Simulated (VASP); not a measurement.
Here is a VASP 6.6.1 calculation.

The input INCAR:

```
PREC = Accurate
ENCUT = 520
EDIFF = 1E-7
ISMEAR = -1
SIGMA = 0.05
LREAL = F
LASPH = T
NELM = 120
ALGO = Normal
ISIF = 2
LWAVE = F
LCHARG = F
ISPIN = 2
MAGMOM = 7 0
LORBIT = 11
LMAXMIX = 6
GGA = PE
NBANDS = 22
```

Contents of KPOINTS:

```
Automatic mesh
0
Gamma
  8 8 8
```

File POSCAR:

```
EuP
1.0
    0.0000000000      2.9580733393      2.9580733393
    2.9580733393      0.0000000000      2.9580733393
    2.9580733393      2.9580733393      0.0000000000
Eu P
1 1
Direct
   -0.0010130000      0.0009830000      0.0046370000
    0.5019190000      0.5028950000      0.5055390000
```

Potentials or basis: VASP PAW PBE potentials, release 64 (Eu, P).

Launch:

```sh
$ cat potpaw_PBE.64/Eu/POTCAR potpaw_PBE.64/P/POTCAR > POTCAR
$ mpirun -np 1 vasp_std > vasp.out
```

(1) Predict the band gap on the k mesh.

(2) What does it give for the net moment?

(3) Estimate the site moments.

## Answers

(1) none (metal or under the smearing width).

(2) 6.22 μB per cell.

(3) Eu +6.27; P -0.16 μB.

Caveat: spin-orbit coupling is left out, which moves the levels of the heavy elements; a cell with one magnetic atom can't hold antiferromagnetic order, which such compounds often take; without U or exact exchange the f levels are misplaced, which can close gaps and shift moments and volumes.

Run time: the PBE single point behind this (2 atoms in its input) took 7.6 min (wall time) on one MPI rank of AMD EPYC 9R45 (Zen 5). The host was shared with other jobs, which can slow a run.
